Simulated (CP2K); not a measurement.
# CrAgS2 (R3m) in CP2K: reference runs, part 2 of 2

CP2K 2026.2. Earlier steps stand in the parts before.

## (3) Single point, PBE, collinear spin, ferromagnetic start (atoms moved at random, drawn with an rms of 0.05 Å)

File crags2_scf.inp:

```
&GLOBAL
  PROJECT crags2_scf
  RUN_TYPE ENERGY_FORCE
  PRINT_LEVEL LOW
&END GLOBAL
&FORCE_EVAL
  METHOD QS
  STRESS_TENSOR ANALYTICAL
  &DFT
    BASIS_SET_FILE_NAME BASIS_MOLOPT_UCL
    BASIS_SET_FILE_NAME BASIS_MOLOPT_UZH
    POTENTIAL_FILE_NAME GTH_POTENTIALS
    UKS T
    MULTIPLICITY 4
    &MGRID
      CUTOFF 500
      REL_CUTOFF 60
      NGRIDS 5
    &END MGRID
    &QS
      METHOD GPW
      EPS_DEFAULT 1.0E-10
    &END QS
    &KPOINTS
      SCHEME MONKHORST-PACK 9 9 4
      GAMMA_CENTERED T
      SYMMETRY T
      SYMMETRY_BACKEND SPGLIB
    &END KPOINTS
    &SCF
      SCF_GUESS ATOMIC
      EPS_SCF 1.0E-6
      MAX_SCF 150
      ADDED_MOS 20 23
      CHOLESKY OFF
      EPS_EIGVAL 1.0E-7
      &DIAGONALIZATION ON
        ALGORITHM STANDARD
      &END DIAGONALIZATION
      &MIXING ON
        METHOD PULAY_MIXING
        ALPHA 0.4
        BETA 1.5
        NBUFFER 6
      &END MIXING
      &SMEAR ON
        METHOD FERMI_DIRAC
        ELECTRONIC_TEMPERATURE 580.23
      &END SMEAR
    &END SCF
    &XC
      &XC_FUNCTIONAL PBE
      &END XC_FUNCTIONAL
    &END XC
    &PRINT
      &KPOINTS ON
      &END KPOINTS
      &MULLIKEN ON
      &END MULLIKEN
      &MO ON
        ENERGIES T
        OCCUPATION_NUMBERS T
        &EACH
          QS_SCF 0
        &END EACH
        ADD_LAST NUMERIC
      &END MO
      &LOWDIN ON
      &END LOWDIN
      &HIRSHFELD ON
        SHAPE_FUNCTION DENSITY
      &END HIRSHFELD
    &END PRINT
  &END DFT
  &SUBSYS
    &CELL
      A 3.4974000000 0.0000000000 0.0000000000
      B -1.7487000000 3.0288372472 0.0000000000
      C -1.7487000000 -1.0096124157 6.8270000000
      PERIODIC XYZ
    &END CELL
    &COORD
      Ag  -0.0029483082 1.9865376199 3.6671913200
      Cr  -1.7220270789 2.9917067314 0.0009421260
      S   0.0066503061 0.0212917163 5.5029852740
      S   0.0208287657 2.0185211316 1.2473065540
    &END COORD
    &KIND Ag
      BASIS_SET TZVP-MOLOPT-SR-GTH-q11
      POTENTIAL GTH-PBE-q11
    &END KIND
    &KIND Cr
      BASIS_SET TZVP-MOLOPT-SR-GTH-q14
      POTENTIAL GTH-PBE-q14
      MAGNETIZATION 3.0
    &END KIND
    &KIND S
      BASIS_SET TZVP-MOLOPT-PBE-GTH-q6
      POTENTIAL GTH-PBE-q6
      POTENTIAL_FILE_NAME POTENTIAL_UZH
    &END KIND
    &PRINT
      &ATOMIC_COORDINATES ON
      &END ATOMIC_COORDINATES
      &CELL ON
      &END CELL
    &END PRINT
  &END SUBSYS
  &PRINT
    &FORCES ON
    &END FORCES
    &STRESS_TENSOR ON
    &END STRESS_TENSOR
  &END PRINT
&END FORCE_EVAL
```

Potentials or basis: GTH_POTENTIALS Ag GTH-PBE-q11, Cr GTH-PBE-q14; POTENTIAL_UZH S GTH-PBE-q6; TZVP-MOLOPT-SR-GTH, TZVP-MOLOPT-PBE-GTH basis.

Run with:

```console
OMP_NUM_THREADS=1 mpirun -n 3 cp2k.psmp -i crags2_scf.inp -o crags2_scf.out
```

crags2_scf.out:

```text

 CP2K| version string:                                       CP2K version 2026.2
 CP2K| Input file name                                            crags2_scf.inp

 GLOBAL| Force Environment number                                              1
 GLOBAL| Basis set file name                                    BASIS_MOLOPT_UCL
 GLOBAL| Potential file name                                      GTH_POTENTIALS
 GLOBAL| MM Potential file name                                     MM_POTENTIAL
 GLOBAL| Coordinate file name                                      __STD_INPUT__
 GLOBAL| Method name                                                        CP2K
 GLOBAL| Project name                                                 crags2_scf
 GLOBAL| Run type                                                   ENERGY_FORCE
 GLOBAL| FFT library                                                       FFTW3
 GLOBAL| Diagonalization library                                       ScaLAPACK
 GLOBAL| Cholesky decomposition library                                ScaLAPACK
 GLOBAL| DGEMM library                                                      BLAS
 GLOBAL| Direct generalized diagonalization requested                          F
 GLOBAL| Matrix multiplication library                                 ScaLAPACK
 GLOBAL| Global print level                                                  LOW
 GLOBAL| Total number of message passing processes                             3
 GLOBAL| Number of threads for this process                                    1
 GLOBAL| CPU model name                                 Intel(R) Xeon(R) 6975P-C

 CELL| Volume [angstrom^3]:                                            72.318789
 CELL| Vector a [angstrom]:       3.497     0.000     0.000   |a| =     3.497400
 CELL| Vector b [angstrom]:      -1.749     3.029     0.000   |b| =     3.497400
 CELL| Vector c [angstrom]:      -1.749    -1.010     6.827   |c| =     7.119354
 CELL| Angle (b,c), alpha [degree]:                                    90.000000
 CELL| Angle (a,c), beta  [degree]:                                   104.218845
 CELL| Angle (a,b), gamma [degree]:                                   120.000000
 CELL| Numerically orthorhombic:                                              NO
 CELL| Periodicity                                                           XYZ

 CELL_REF| Volume [angstrom^3]:                                        72.318789
 CELL_REF| Vector a [angstrom     3.497     0.000     0.000   |a| =     3.497400
 CELL_REF| Vector b [angstrom    -1.749     3.029     0.000   |b| =     3.497400
 CELL_REF| Vector c [angstrom    -1.749    -1.010     6.827   |c| =     7.119354
 CELL_REF| Angle (b,c), alpha [degree]:                                90.000000
 CELL_REF| Angle (a,c), beta  [degree]:                               104.218845
 CELL_REF| Angle (a,b), gamma [degree]:                               120.000000
 CELL_REF| Numerically orthorhombic:                                          NO
 CELL_REF| Periodicity                                                       XYZ
[... 9 lines left out ...]
 TOTAL NUMBERS AND MAXIMUM NUMBERS

  Total number of            - Atomic kinds:                                   3
                             - Atoms:                                          4
                             - Shell sets:                                     4
                             - Shells:                                        35
                             - Primitive Cartesian functions:                 19
                             - Cartesian basis functions:                    117
                             - Spherical basis functions:                    103

  Maximum angular momentum of- Orbital basis functions:                        3
                             - Local part of the GTH pseudopotential:          2
                             - Non-local part of the GTH pseudopotential:      4

 MODULE QUICKSTEP: ATOMIC COORDINATES IN ANGSTROM

   Atom Kind Element         X             Y             Z       Z(eff)     Mass
[... 122 lines left out ...]
    17 Pulay/Diag. 0.40E+00     0.00000983      -144.3768450413  1.29E-04
    18 Pulay/Diag. 0.40E+00     0.00000256      -144.3769473876 -1.02E-04
    19 Pulay/Diag. 0.40E+00     0.00000145      -144.3769451403  2.25E-06
    20 Pulay/Diag. 0.40E+00     0.00000175      -144.3769335910  1.15E-05
    21 Pulay/Diag. 0.40E+00     0.00000195      -144.3769351041 -1.51E-06
    22 Pulay/Diag. 0.40E+00     0.00000069      -144.3769375798 -2.48E-06

  *** SCF run converged in    22 steps ***

  Electronic density on regular grids:        -36.9999999937        0.0000000063
  Core density on regular grids:               36.9999999967       -0.0000000033
  Total charge density on r-space grids:        0.0000000029
  Total charge density g-space grids:           0.0000000029

  Overlap energy of the core charge distribution:               0.00000000153643
  Self energy of the core charge distribution:               -257.66314856631777
  Core Hamiltonian energy:                                     71.77972670854476
  Hartree energy:                                              61.99225919449276
  Exchange-correlation energy:                                -20.48577467946726
  Electronic entropic energy:                                  -0.00000023853833
  Fermi energy:                                                 0.25897857750108

  Total energy:                                              -144.37693757975012
  Total energy (extrapolated to T->0):                       -144.37693746048095

 MO| ALPHA EIGENVALUES AND OCCUPATION NUMBERS FOR K POINT 1
 MO|
 MO|  Index      Eigenvalue [a.u.]        Eigenvalue [eV]             Occupation
 MO|      1              -2.524053             -68.682967               1.000000
 MO|      2              -1.373388             -37.371788               1.000000
 MO|      3              -1.373009             -37.361488               1.000000
 MO|      4              -1.372586             -37.349963               1.000000
 MO|      5              -0.219898              -5.983727               1.000000
 MO|      6              -0.212860              -5.792213               1.000000
[... 636 lines left out ...]
 MO|     39               0.991351              26.976034               0.000000
 MO|     40               1.026229              27.925105               0.000000
 MO| Sum:                                                              17.000000
 MO| E(Fermi):            0.258979 a.u.          7.047165 eV
 MO| Band gap:            0.113941 a.u.          3.100493 eV

 [... the levels of further k-points ...]

  Integrated spin density:                                          2.9999935156
  Integrated absolute spin density:                                 3.2891779910

 !-----------------------------------------------------------------------------!
                     Mulliken Population Analysis

 #  Atom  Element  Kind  Atomic population (alpha,beta) Net charge  Spin moment
       1     Ag       1         5.328740     5.265291     0.405969     0.063449
       2     Cr       2         8.648558     5.349789     0.001653     3.298769
       3     S        3         3.047215     3.192657    -0.239871    -0.145442
       4     S        3         2.975484     3.192267    -0.167751    -0.216783
 # Total charge and spin       19.999997    17.000003    -0.000000     2.999994

 !-----------------------------------------------------------------------------!

 !-----------------------------------------------------------------------------!
                           Hirshfeld Charges

  #Atom  Element  Kind  Ref Charge     Population       Spin moment  Net charge
      1       Ag     1      11.000    5.432   5.392            0.041      0.176
      2       Cr     2      14.000    8.281   5.452            2.829      0.267
      3       S      3       6.000    3.154   3.075            0.079     -0.229
      4       S      3       6.000    3.133   3.081            0.052     -0.214

  Total Charge                                                           -0.000
 !-----------------------------------------------------------------------------!

 LOWDIN POPULATION ANALYSIS

 #  Atom  Element  Kind  Atomic population (alpha,beta) Net charge  Spin moment
       1     Ag       1         6.158547     6.117641    -1.276188     0.040906
       2     Cr       2         8.905518     5.911812    -0.817330     2.993706
       3     S        3         2.439980     2.439810     1.120210     0.000171
       4     S        3         2.495951     2.530740     0.973308    -0.034789
 # Total charge and spin       19.999997    17.000003    -0.000000     2.999994

 ENERGY| Total FORCE_EVAL ( QS ) energy [hartree]           -144.376937842291539

 FORCES| Atomic forces [hartree/bohr]
 FORCES|   Atom     x               y               z               |f|
 FORCES|      1 -6.77399209E-05  4.92371914E-04  2.41041435E-03   2.46112091E-03
 FORCES|      2 -2.29089942E-03  9.57769935E-03  1.35934739E-03   9.94124591E-03
 FORCES|      3  1.74645360E-03 -6.38602355E-03 -5.07016886E-03   8.33894533E-03
 FORCES|      4  4.65320748E-04 -3.76311273E-03  1.26797253E-03   3.99816147E-03
 FORCES| Sum    -1.46864992E-04 -7.90650180E-05 -3.24345901E-05
 FORCES| Total atomic force                                       1.69919409E-04

 STRESS| Analytical stress tensor [bar]
 STRESS|                        x                   y                   z
 STRESS|      x        2.53633191154E+04   9.37265090634E+02  -1.49841969997E+03
 STRESS|      y        9.37265090634E+02   2.72361679526E+04   3.42606240117E+03
 STRESS|      z       -1.49841969997E+03   3.42606240117E+03   2.54896821981E+04
 STRESS| 1/3 Trace                                             2.60297230887E+04
 STRESS| Determinant                                           1.72173831892E+13

 STRESS| Eigenvectors and eigenvalues of the analytical stress tensor [bar]
 STRESS|                        1                   2                   3
 STRESS| Eigenvalues   2.19266807634E+04   2.62561312149E+04   2.99063572879E+04
 STRESS|      x           0.455876653779      0.888972782878     -0.043633334063
 STRESS|      y          -0.537996937489      0.314282748669      0.782167276957
 STRESS|      z           0.709038625035     -0.333097200817      0.621538802503
```

What came out:

| Item | Value |
| --- | --- |
| Free energy | -3928.6963 eV |
| Pressure | 2.6 GPa |
| Largest force | 0.511 eV/Å |
| Net moment | 3.00 μB per cell |
| Absolute moment | 3.29 μB per cell |
| Site moments | Ag +0.06; Cr +3.30; S -0.15, -0.22 μB |
| Mulliken charges | Ag +0.41; Cr +0.00; S -0.24, -0.17 e |
| Hirshfeld charges | Ag +0.18; Cr +0.27; S -0.23, -0.21 e |

Forces on the atoms (eV/Å):
```
Ag  -0.003  0.025  0.124
Cr  -0.118  0.493  0.070
S    0.090 -0.328 -0.261
S    0.024 -0.194  0.065
```

Caveat: Mulliken charges move with the basis; the basis of atomic orbitals isn't converged, which shifts pressures, moduli and gaps; a cell with one magnetic atom can't hold antiferromagnetic order, which such compounds often take.
